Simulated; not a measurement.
The system is TiGeSb.

```xyz
6
Lattice="3.7022 0.0000 0.0000 0.0000 3.7022 0.0000 0.0000 0.0000 8.2137" Properties=species:S:1:pos:R:3 pbc="T T T"
Sb    0.0000    1.8511    3.1577
Sb    1.8511    0.0000    5.0560
Ge    1.8511    1.8511    0.0000
Ge    0.0000    0.0000    0.0000
Ti    0.0000    1.8511    6.1705
Ti    1.8511    0.0000    2.0432
```

Base run:

| Quantity | Value |
| --- | --- |
| Program | unnamed code |
| Functional | r2SCAN |
| Potentials or basis | built-in PAW |
| Cutoff | 500 eV (not typed: the program's choice for these potentials) |
| k mesh | 7 × 7 × 4 |
| Occupations | fermi-dirac, width 0.05 eV |
| Spin | no spin polarisation |
| Hubbard terms | Ti d U = 2 eV |

Its results: band gap on the k mesh none (metal or under the smearing width); pressure 1.7 GPa; largest force 0.117 eV/Å.

The run is repeated on the same cell with these changes: hubbard terms from Ti d U = 2 eV to none; hubbard projectors from ortho-atomic (the default) to none. What comes out?

Band gap on the k mesh none (metal or under the smearing width); pressure 0.3 GPa; largest force 0.131 eV/Å.

Caveats: spin-orbit coupling is left out, which moves the levels of the heavy elements; the PAW data sets come from PBE, with cores solved anew for the run's functional, which leaves a small shift of forces and pressure; U without spin polarisation on a metal has little footing (some runs); the U is typed as a test and isn't derived for this compound (some runs).

Wall time of the runs with 6 atoms in the input: r2SCAN+U band structure, 38 s; r2SCAN band structure, 46 s. They ran on 2 threads of Arm Neoverse V1. Launch command: `dft run input.yaml --threads 2 --pin off --max-ram 5632MiB --backend cpu --events-out ev --progress --plain --runs-dir out`. Each time covers all that its run computed. The hosts were shared, so the times are rough. The program was a development build.
